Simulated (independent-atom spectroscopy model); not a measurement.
Photoelectron survey of Rb₃H₅Pt

Material: Rb₃H₅Pt, density 4.257 g/cm³ (from a DFT-relaxed cell). Simulated survey. Each area is atoms × Dirac-Hartree-Slater cross section × dipole angular factor (unpolarised light) × TPP-2M mean free path, with flat transmission and tabulated elemental binding energies, so there are no chemical shifts. The TPP-2M gap parameter is set to 0, which shortens the paths if the solid is an insulator. At this photon energy non-dipole terms are ignored and TPP-2M is extrapolated. Listed are full shells bound by more than 14 eV, with kinetic energy above 150 eV and area above 1 % of the strongest (a doublet is listed only if both partners pass the cuts on binding and kinetic energy, and then whole if its stronger partner passes 1 %); Auger lines and the 2s levels of N, O and F are left out, and shallow levels are bands in real solids.

Conditions: photon energy 5414.7 eV, 54.7° between source and analyser.

| binding energy (eV) | assignment | relative intensity |
| --- | --- | --- |
| 15.3 | Rb 4p3/2 | 1.9 |
| 16.3 | Rb 4p1/2 | 1.1 |
| 30.5 | Rb 4s | 2.3 |
| 51.7 | Pt 5p3/2 | 3.8 |
| 65.3 | Pt 5p1/2 | 2.1 |
| 71.2 | Pt 4f7/2 | 3.4 |
| 74.5 | Pt 4f5/2 | 2.8 |
| 101.7 | Pt 5s | 2.0 |
| 112.0 | Rb 3d5/2 | 2.9 |
| 113.0 | Rb 3d3/2 | 2.0 |
| 239.1 | Rb 3p3/2 | 18.1 |
| 248.7 | Rb 3p1/2 | 9.9 |
| 314.6 | Pt 4d5/2 | 20.6 |
| 326.7 | Rb 3s | 16.5 |
| 331.6 | Pt 4d3/2 | 15.3 |
| 519.4 | Pt 4p3/2 | 21.2 |
| 609.1 | Pt 4p1/2 | 11.2 |
| 725.4 | Pt 4s | 8.9 |
| 1804.0 | Rb 2p3/2 | 100.0 |
| 1864.0 | Rb 2p1/2 | 54.1 |
| 2065.0 | Rb 2s | 68.2 |
| 2122.0 | Pt 3d5/2 | 80.1 |
| 2202.0 | Pt 3d3/2 | 58.0 |
| 2645.0 | Pt 3p3/2 | 56.5 |
| 3027.0 | Pt 3p1/2 | 25.1 |
| 3296.0 | Pt 3s | 15.8 |

No peak is listed for H: its lines are not excited, lie outside the range or fall under the cut.
